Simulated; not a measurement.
# TiGeSb: a reaction energy

Aim: the energy of forming TiGeSb from TiGe2 and TiSb2. Each solid is relaxed by PAW and solved again at that cell by the other methods. Methods of the runs shown: PAW, LAPW and norm-conserving. Its runs: product relaxed (PAW); product (LAPW and norm-conserving); reactant 1 relaxed (PAW); reactant 1 (LAPW and norm-conserving); reactant 2 relaxed (PAW); reactant 2 (LAPW and norm-conserving).

Method: DFT PBE, with the methods named in each step.

**1. Starting point**

It takes space group P4/nmm (No. 129, tetragonal). Conventional cell: a = 3.702 Å, b = 3.702 Å, c = 8.214 Å, α = 90.00°, β = 90.00°, γ = 90.00°. Around Ti (site symmetry 4mm) lie 4 Ge at 2.76 Å and 5 Sb at 2.85 to 3.01 Å. Around Ge (site symmetry -4m2) lie 4 Ge at 2.62 Å and 4 Ti at 2.76 Å. Around Sb (site symmetry 4mm) lie 5 Ti at 2.85 to 3.01 Å and 4 Sb at 3.23 Å.

As a file:

```
CELL_PARAMETERS angstrom
3.70220 0.00000 0.00000
0.00000 3.70220 0.00000
0.00000 0.00000 8.21370
ATOMIC_POSITIONS crystal
Ti 0.50000 0.00000 0.24875
Ti 0.00000 0.50000 0.75125
Ge 0.00000 0.00000 0.00000
Ge 0.50000 0.50000 0.00000
Sb 0.50000 0.00000 0.61556
Sb 0.00000 0.50000 0.38444
```

Atoms are numbered in the order of the input: Ti1, Ti2, Ge3, Ge4, Sb5, Sb6.

**2. Product relaxed, PAW**

Contents of input.yaml:

```yaml
crystal:
  lattice:
    - [3.7022, 0.0, 0.0]
    - [0.0, 3.7022, 0.0]
    - [0.0, 0.0, 8.2137]
  atoms:
    - { symbol: Ti, position: [0.5, 0.0, 0.24875] }
    - { symbol: Ti, position: [0.0, 0.5, 0.75125] }
    - { symbol: Ge, position: [0.0, 0.0, 0.0] }
    - { symbol: Ge, position: [0.5, 0.5, 0.0] }
    - { symbol: Sb, position: [0.5, 0.0, 0.61556] }
    - { symbol: Sb, position: [0.0, 0.5, 0.38444] }
kpoints:
  mp_grid: { grid: [9, 9, 4] }
scf:
  occupations: { method: fermi_dirac, width: 0.05 }
hamiltonian:
  xc: pbe
  pseudopotentials: { kind: paw }
output:
  forces: true
  stress: true
  eigenvalues: true
relax:
  f_tol: 0.005
  max_steps: 50
  cell: {}
```

On the command line:

```
$ dft run input.yaml --threads 2 --pin off --max-ram 5120MiB --backend cpu --events-out ev --progress --plain --runs-dir out
```

The program printed (excerpt; [...] marks lines left out):

```text
[...]
Pseudopotentials: kind: paw
Pseudopotential: Ti, paw, valence charge 12, recommended cutoff 420 eV (normal)
Pseudopotential: Ge, paw, valence charge 14, recommended cutoff 420 eV (normal)
Pseudopotential: Sb, paw, valence charge 15, recommended cutoff 420 eV (normal)
Functional definition: PBE
[...]
Crystal: 6 atoms, lattice volume = 112.579 Å³
Basis set: ecut = 420 eV, 2203 PW (Γ), exchange–correlation on 50×50×120 points (8 copies of the dense FFT grid, shifted against one another)
Bands: 50, of which v1, the nominal top of the filled ones, is band 41 counted from 1 (40 counted from 0)
Symmetry: 16 space group operations
[...]
relax step   2: F+E_penalty+E_count = -26560.83141863 eV  Δ(F+E_penalty+E_count) = +6.129e-3 eV  max|allowed force component| = 2.241e-1 eV/Å  Δτ_max = 0.0357 Å  P = -1.528 GPa  Ω = 116.794 Å³  energy of the carried Pulay correction = -9.689e-4 eV  (7 SCF iters, dr2 threshold 6.00e-7 eV, [...]
relax step   3: F+E_penalty+E_count = -26560.85143895 eV  Δ(F+E_penalty+E_count) = -1.389e-2 eV  max|allowed force component| = 1.506e-2 eV/Å  Δτ_max = 0.0106 Å  P = -0.119 GPa  Ω = 114.890 Å³  energy of the carried Pulay correction = -5.356e-4 eV  (10 SCF iters, accepted)
[...]
SCF iter   4: F=—  HF=-26560.851584 eV  |F-HF|=—  |Δ(HF+E_count)|=   7.40e-7  Δρ=9.81e-6  dr2=3.59e-7  ethr=7.46e-9  ⟨swp⟩=2.0  Hψ=2572  notcnv=0
[...]
```

**3. The log goes on: product relaxed, PAW files**

Output, continued:

```text
SCF iter   5: F=-26560.851584 eV  HF=-26560.851584 eV  |F-HF|=5.36e-8  |Δ(HF+E_count)|=   2.86e-8  Δρ=4.45e-6  dr2=2.92e-8  ethr=4.38e-10  ⟨swp⟩=2.0  Hψ=3277  notcnv=0
SCF iter   6: F=-26560.851584 eV  HF=-26560.851584 eV  |F-HF|=6.71e-9  |Δ(HF+E_count)|=   2.05e-8  Δρ=1.85e-6  dr2=9.22e-9  ethr=3.56e-11  ⟨swp⟩=2.1  Hψ=7003  notcnv=0
SCF 4 converged in 6 iterations: F = -26560.851584 eV  dr2 = 9.22e-9
relax step   4: F+E_penalty+E_count = -26560.85158439 eV  Δ(F+E_penalty+E_count) = -1.454e-4 eV  max|allowed force component| = 4.684e-3 eV/Å  Δτ_max = 0.0010 Å  P = +0.005 GPa  Ω = 114.741 Å³  energy of the carried Pulay correction = -5.015e-4 eV  (6 SCF iters, dr2 threshold 1.32e-7 eV, accepted)
Initial wavefunctions: pseudopotential atomic-orbital guess (no wavefunctions were taken with the density)
iter 1 solved again at ethr=2.08e-8 eV; its pass at ethr=3.10e-3 eV (dr2=1.70e-5 eV) is discarded
SCF iter   1: F=—  HF=-26560.851198 eV  |F-HF|=—  |Δ(HF+E_count)|=         —  Δρ=4.19e-4  dr2=4.23e-6  ethr=2.08e-8  ⟨swp⟩=3.7  Hψ=14822  notcnv=0
preconditioner: auto → Kerker (q_TF=auto, 2.580 Å⁻¹)  [metal: Δε(μ)=0.007 eV  Ē_g=6.381 eV  σ=0.050 eV  W_gap=0.03  n_scr=38 (ndim 8)  ℏωp=17.7 eV  f_vac=0.000  D(μ)=3.14/eV (n_scr^D=16)]
SCF iter   2: F=—  HF=-26560.851841 eV  |F-HF|=—  |Δ(HF+E_count)|=   6.43e-4  Δρ=2.13e-4  dr2=1.11e-6  ethr=5.16e-9  ⟨swp⟩=1.0  Hψ=2250  notcnv=0
SCF iter   3: F=—  HF=-26560.852066 eV  |F-HF|=—  |Δ(HF+E_count)|=   2.25e-4  Δρ=4.92e-6  dr2=7.30e-9  ethr=1.35e-9  ⟨swp⟩=1.0  Hψ=2250  notcnv=0
SCF iter   4: F=—  HF=-26560.852066 eV  |F-HF|=—  |Δ(HF+E_count)|=   4.47e-8  Δρ=1.01e-6  dr2=2.37e-9  ethr=8.91e-12  ⟨swp⟩=2.0  Hψ=3278  notcnv=0
SCF iter   5: F=—  HF=-26560.852066 eV  |F-HF|=—  |Δ(HF+E_count)|=  2.33e-10  Δρ=4.07e-7  dr2=7.69e-10  ethr=2.89e-12  ⟨swp⟩=1.0  Hψ=2250  notcnv=0
SCF iter   6: F=-26560.852066 eV  HF=-26560.852066 eV  |F-HF|=4.00e-11  |Δ(HF+E_count)|=  1.09e-11  Δρ=1.08e-7  dr2=5.27e-11  ethr=1.00e-12  ⟨swp⟩=3.6  Hψ=7808  notcnv=0
SCF 5 converged in 6 iterations: F = -26560.852066 eV  dr2 = 5.27e-11
relax step   5: F+E_penalty+E_count = -26560.85206627 eV  Δ(F+E_penalty+E_count) = -4.819e-4 eV  max|allowed force component| = 4.681e-3 eV/Å  Δτ_max = 0.0000 Å  P = +0.003 GPa  Ω = 114.741 Å³  stress off target by 2.22e-2 GPa  SCF on the basis re-selected at this cell (its energy is not comparable with the rows above)  (6 SCF iters)
basis re-selected at this cell: Δ(F+E_penalty+E_count) = -4.819e-4 eV, ΔP = -0.002 GPa vs the last step (what re-selecting the basis moved, of the pressure what is left beyond the Pulay correction that the steps carried, after the strain that the cell walked since its last selection, with what the two solves' SCF thresholds leave and, on support functions, any second-order correction that the steps lacked; it is no measure of the basis error at this ecutwfc). This SCF's stress stands 2.22e-2 GPa from its target on what of the cell is left free (relax.cell.stress_tol is 5.00e-2 GPa) and its largest allowed force component is 4.68e-3 eV/Å (relax.f_tol is 5.00e-3 eV/Å): within both
SCF converged after 6 iterations
Free energy (F): -26560.852066 eV
Harris-Foulkes:  -26560.852066 eV  (|F-HF|=4.00e-11)
Internal energy: -26560.827166 eV  (E = F + TS)
E sigma→0 (E₀):  -26560.839616 eV
Entropy (-TS):   -0.024900 eV (-4.150 meV/atom)
Fermi energy:    13.083920 eV
--- Per-component energies (eV) ---
  E_band       = -716.683099
  E_kinetic    = 1186.431534
  E_local      = -8685.478460  (includes V_loc(G=0)·N_el)
  E_nonlocal   = 1580.870753
  E_hartree    = 3866.882677
  E_xc         = -626.379768
  E_vxc        = -570.594020  (∫ρ·V_xc dr)
  E_paw        = -15288.807413  (= ΣΔE_a)
  E_vpaw       = -1961.679202  (= ΣTr[D̂ρ^β])
  E_aug_tail   = 0.000872  (compensation charges beyond the density's cutoff)
  E_ewald      = -8594.347362
  E_smearing   = -0.024900  (= −TS)
  E_closure    = 0.000000  (closes the sum)
  Σ components = -26560.852066   (vs F -26560.852066, Δ=0.00e0)
--- Forces (eV/Å), atoms counted from 1 ---
  atom   1  Ti     0.00000000    -0.00000000     0.00301760
  atom   2  Ti    -0.00000000     0.00000000    -0.00301760
  atom   3  Ge     0.00000000     0.00000000     0.00000000
  atom   4  Ge    -0.00000000     0.00000000    -0.00000000
  atom   5  Sb     0.00000000    -0.00000000    -0.00468085
  atom   6  Sb    -0.00000000     0.00000000     0.00468085
  max |Σ_I F_I| component: 8.67e-19 eV/Å
--- Stress (GPa, compression-positive) ---
       -0.007081      -0.000000       0.000000
       -0.000000      -0.007081       0.000000
        0.000000       0.000000       0.022162
  P = ⅓ Tr σ = 0.0027 GPa (0.027 kbar)
--- Band table (eV; the first three rows and the last of 45) ---
  k-point 0: bands = ["-43.7001", "-43.7000", "-19.9802", "-19.9802", "-19.9798", "-19.9798", "-19.9796", "-19.9766", "-15.5238", "-15.5211", "-15.5211", "-15.5180", "-15.5103", "-15.4866", "-15.4730", "-15.4650", "-15.4633", "-15.4633", "-11.3315", "-11.2294", "-11.1093", "-11.0911", "-11.0911", "-11.0265", "-11.0011", "-11.0011", "-10.9533", "-10.9294", "0.7442", "1.9923", "4.1139", "9.7617", "9.7634", "9.8969", "10.8160", "10.8160", "11.8155", "11.8155", "12.0661", "13.4068", "13.6009", "13.6009", "13.8835", "14.2933", "14.3362", "14.5715", "15.7941", "15.7941", "16.2957", "16.5881"]
  k-point 1: bands = ["-43.7001", "-43.7000", "-19.9802", "-19.9802", "-19.9798", "-19.9798", "-19.9797", "-19.9765", "-15.5238", "-15.5211", "-15.5211", "-15.5180", "-15.5103", "-15.4866", "-15.4730", "-15.4650", "-15.4633", "-15.4633", "-11.3315", "-11.2294", "-11.1093", "-11.0911", "-11.0911", "-11.0265", "-11.0011", "-11.0011", "-10.9533", "-10.9294", "0.8593", "1.7186", "4.4470", "8.5678", "9.7686", "10.8248", "10.8248", "11.1847", "11.7623", "11.7623", "12.0069", "13.5509", "13.8040", "13.8040", "14.0025", "14.0865", "14.2984", "14.3310", "15.3242", "15.3242", "16.3665", "16.9824"]
  k-point 2: bands = ["-43.7001", "-43.7001", "-19.9801", "-19.9801", "-19.9799", "-19.9799", "-19.9797", "-19.9765", "-15.5238", "-15.5211", "-15.5211", "-15.5180", "-15.5103", "-15.4866", "-15.4730", "-15.4650", "-15.4633", "-15.4633", "-11.3315", "-11.2294", "-11.1093", "-11.0911", "-11.0911", "-11.0265", "-11.0011", "-11.0011", "-10.9533", "-10.9294", "1.0912", "1.3588", "4.7899", "7.9713", "9.7756", "10.8341", "10.8341", "11.7128", "11.7128", "11.9522", "11.9843", "13.3751", "13.8975", "14.1037", "14.1037", "14.1218", "14.3063", "14.3230", "14.8804", "14.8804", "16.2483", "17.2619"]
  k-point 44: bands = ["-43.6968", "-43.6968", "-20.0100", "-20.0099", "-20.0084", "-20.0083", "-19.9726", "-19.9725", "-15.5362", "-15.5345", "-15.5107", "-15.5078", "-15.4845", "-15.4829", "-15.4604", "-15.4600", "-15.4539", "-15.4521", "-11.2131", "-11.2028", "-11.1125", "-11.1064", "-11.1044", "-11.1017", "-10.9954", "-10.9927", "-10.9622", "-10.9558", "4.5154", "4.6344", "5.1167", "5.4811", "7.7235", "8.3038", "8.3688", "8.6693", "11.0282", "11.2124", "11.3844", "11.5838", "11.7510", "11.7578", "14.7814", "14.7828", "14.9537", "14.9764", "15.5931", "15.9819", "16.0578", "16.6322"]
--- Relaxed structure (4 steps of the walk, 3 accepted, 1 SCFs on fresh bases) ---
  F+E_penalty+E_count = -26560.85206627 eV   max|allowed force component| = 4.681e-3 eV/Å   (the final SCF, on the basis selected at the relaxed cell)
  cell:  # Å, volume = 114.7413 Å³
    - [3.727000920982139, -5.029876848479678e-34, 1.4766610931316486e-34]
    - [8.767675240469163e-35, 3.727000920982139, 1.6612437297731046e-34]
    - [3.276119934270277e-34, 3.685634926054062e-34, 8.260392383193379]
  atoms:
    - { symbol: Ti, position: [0.5, 4.1251209026749384e-35, 0.24739362581087088] }
    - { symbol: Ti, position: [-4.389291206787127e-34, 0.5, 0.7526063741891291] }
    - { symbol: Ge, position: [7.380511881042059e-34, -7.742221989749517e-35, -3.519979781699679e-20] }
    - { symbol: Ge, position: [0.5, 0.5, -3.5199797816997214e-20] }
    - { symbol: Sb, position: [0.5, 7.376447722517257e-35, 0.6166727282196938] }
    - { symbol: Sb, position: [-3.2188135516438936e-34, 0.5, 0.3833272717803064] }
```

It took 47 s on 2 threads of Arm Neoverse V1, shared host; peak memory 0.55 GiB.

The steps of the relaxation:

| step | energy from step 1 (eV/cell) | largest force component (eV/Å) | pressure (GPa) | volume (Å³) |
| --- | --- | --- | --- | --- |
| 1 | 0.0000 | 0.1192 | 1.93 | 112.58 |
| 2x | 0.0061 | 0.2241 | -1.53 | 116.79 |
| 3 | -0.0139 | 0.0151 | -0.12 | 114.89 |
| 4 | -0.0140 | 0.0047 | 0.01 | 114.74 |
| 5 | -0.0145 | 0.0047 | 0.00 | 114.74 |

Step 1 is the start. Step 5 repeats the geometry before on a plane-wave basis chosen anew for that cell, so the energy can jump there without any move; the table keeps such jumps. 1 step was tried and not accepted (marked x).

| input's cell | before | after | change |
| --- | --- | --- | --- |
| a (Å) | 3.702 | 3.727 | +0.7 % |
| b (Å) | 3.702 | 3.727 | +0.7 % |
| c (Å) | 8.214 | 8.260 | +0.6 % |
| volume (Å³/atom) | 18.76 | 19.12 | +1.9 % |

The largest move, 0.01 Å, apart from the change of the cell, is shared by several atoms, Ti1 among them.

Result: pressure 0.00 GPa; no gap; largest force 0.005 eV/Å.

**4. Product, LAPW**

Contents of input.yaml:

```yaml
crystal:
  lattice:
    - [3.727000921, 0.0, 0.0]
    - [0.0, 3.727000921, 0.0]
    - [0.0, 0.0, 8.2603923832]
  atoms:
    - { symbol: Ti, position: [0.5, 0.0, 0.2473936258] }
    - { symbol: Ti, position: [0.0, 0.5, 0.7526063742] }
    - { symbol: Ge, position: [0.0, 0.0, 0.0] }
    - { symbol: Ge, position: [0.5, 0.5, 0.0] }
    - { symbol: Sb, position: [0.5, 0.0, 0.6166727282] }
    - { symbol: Sb, position: [0.0, 0.5, 0.3833272718] }
kpoints:
  mp_grid: { grid: [9, 9, 4] }
scf:
  occupations: { method: fermi_dirac, width: 0.05 }
hamiltonian:
  xc: pbe
  pseudopotentials: { kind: all_electron, lapw: { basis_error: 0.0005 } }
output:
  forces: true
  stress: true
  eigenvalues: true
```

On the command line:

```
$ dft run input.yaml --threads 2 --pin off --max-ram 5120MiB --backend cpu --events-out ev --progress --plain --runs-dir out
```

The program printed (excerpt; [...] marks lines left out):

```text
LAPW: plane waves up to 8.641 Å⁻¹, error target 5.0e-4 eV per atom; small_component_spin mean_spin; Ti in spheres of 1.378 Å, 12 of its electrons in bands, Dirac shells []; Ge in spheres of 1.318 Å, 22 of its electrons in bands, Dirac shells []; Sb in spheres of 1.378 Å, 23 of its [...]
Pseudopotentials: kind: all_electron
Pseudopotential: Ti, LAPW, valence charge 12, Koelling and Harmon's equation, gaussian nucleus
[...]
  atom   3  Ge    -0.00000000     0.00000000     0.00000000
  atom   4  Ge    -0.00000000     0.00000000    -0.00000000
  atom   5  Sb     0.00000000     0.00000000    -0.00482394
  atom   6  Sb     0.00000000     0.00000000     0.00482394
[...]
--- Stress (GPa, compression-positive) ---
       -0.000710       0.000000       0.000000
        0.000000      -0.000710       0.000000
        0.000000       0.000000       0.026533
  P = ⅓ Tr σ = 0.0084 GPa (0.084 kbar)
--- Band table (eV; the first three rows and the last of 45) ---
[...]
```

Wall time 75 s (2 threads of Arm Neoverse V1, shared host); peak memory 1 GiB.

Read from it: pressure 0.01 GPa; no gap; largest force 0.005 eV/Å.

**5. Product, norm-conserving**

input.yaml: that of step 4 with these lines changed.

```diff
@@ -18,3 +18,3 @@
   xc: pbe
-  pseudopotentials: { kind: all_electron, lapw: { basis_error: 0.0005 } }
+  pseudopotentials: { kind: nc }
 output:
```

On the command line:

```
$ dft run input.yaml --threads 2 --pin off --max-ram 5120MiB --backend cpu --events-out ev --progress --plain --runs-dir out
```

The program printed (excerpt; [...] marks lines left out):

```text
[...]
Pseudopotentials: kind: nc
Pseudopotential: Ti, nc, valence charge 12, recommended cutoff 1155 eV (normal), Ti.nc.paw
Pseudopotential: Ge, nc, valence charge 14, recommended cutoff 1061.244064 eV (normal), Ge.nc.paw
Pseudopotential: Sb, nc, valence charge 15, recommended cutoff 1088.45545 eV (normal), Sb.nc.paw
[... 1 set-up line as earlier in the session ...]
[...]
Crystal: 6 atoms, lattice volume = 114.741 Å³
[...]
  atom   3  Ge     0.00000000     0.00000000     0.00000000
  atom   4  Ge     0.00000000     0.00000000     0.00000000
  atom   5  Sb     0.00000000     0.00000000    -0.00551403
  atom   6  Sb     0.00000000     0.00000000     0.00551403
[...]
--- Stress (GPa, compression-positive) ---
        0.036767       0.000000       0.000000
        0.000000       0.036767       0.000000
        0.000000       0.000000       0.058615
  P = ⅓ Tr σ = 0.0440 GPa (0.440 kbar)
--- Band table (eV; the first three rows and the last of 45) ---
[...]
```

Run time: 61 s. Hardware: 2 threads of Arm Neoverse V1, shared host; peak memory 1 GiB.

This run gives: pressure 0.04 GPa; no gap; largest force 0.006 eV/Å.

**6. Reactant 1 relaxed, PAW**

Contents of input.yaml:

```yaml
crystal:
  lattice:
    - [0.0, 4.297, 4.432]
    - [2.515, 0.0, 4.432]
    - [2.515, 4.297, 0.0]
  atoms:
    - { symbol: Ti, position: [0.0, 0.0, 0.0] }
    - { symbol: Ti, position: [0.25, 0.25, 0.25] }
    - { symbol: Ge, position: [0.667, 0.667, 0.333] }
    - { symbol: Ge, position: [0.333, 0.333, 0.667] }
    - { symbol: Ge, position: [0.583, 0.583, 0.917] }
    - { symbol: Ge, position: [0.917, 0.917, 0.583] }
kpoints:
  mp_grid: { grid: [8, 8, 8] }
scf:
  occupations: { method: fermi_dirac, width: 0.05 }
hamiltonian:
  xc: pbe
  pseudopotentials: { kind: paw }
output:
  forces: true
  stress: true
  eigenvalues: true
relax:
  f_tol: 0.005
  max_steps: 50
  cell: {}
```

On the command line:

```
$ dft run input.yaml --threads 2 --pin off --max-ram 5120MiB --backend cpu --events-out ev --progress --plain --runs-dir out
```

The program printed (excerpt; [...] marks lines left out):

```text
[...]
[... 4 set-up lines as earlier in the session ...]
[...]
Crystal: 6 atoms, lattice volume = 95.793 Å³
Basis set: ecut = 420 eV, 1905 PW (Γ), exchange–correlation on 90×72×72 points (8 copies of the dense FFT grid, shifted against one another)
[...]
relax step   4: F+E_penalty+E_count = -22181.81382046 eV  Δ(F+E_penalty+E_count) = -1.104e-3 eV  max|allowed force component| = 2.643e-3 eV/Å  Δτ_max = 0.0022 Å  P = -0.042 GPa  Ω = 96.947 Å³  energy of the carried Pulay correction = -2.543e-4 eV  (6 SCF iters, dr2 threshold 6.00e-7 eV, accepted)
[...]
SCF iter   4: F=-22181.813846 eV  HF=-22181.813846 eV  |F-HF|=4.79e-9  |Δ(HF+E_count)|=   3.71e-8  Δρ=2.83e-6  dr2=6.34e-9  ethr=1.18e-10  ⟨swp⟩=2.0  Hψ=7608  notcnv=0
[...]
```

(Continued in part 2 of 3.)
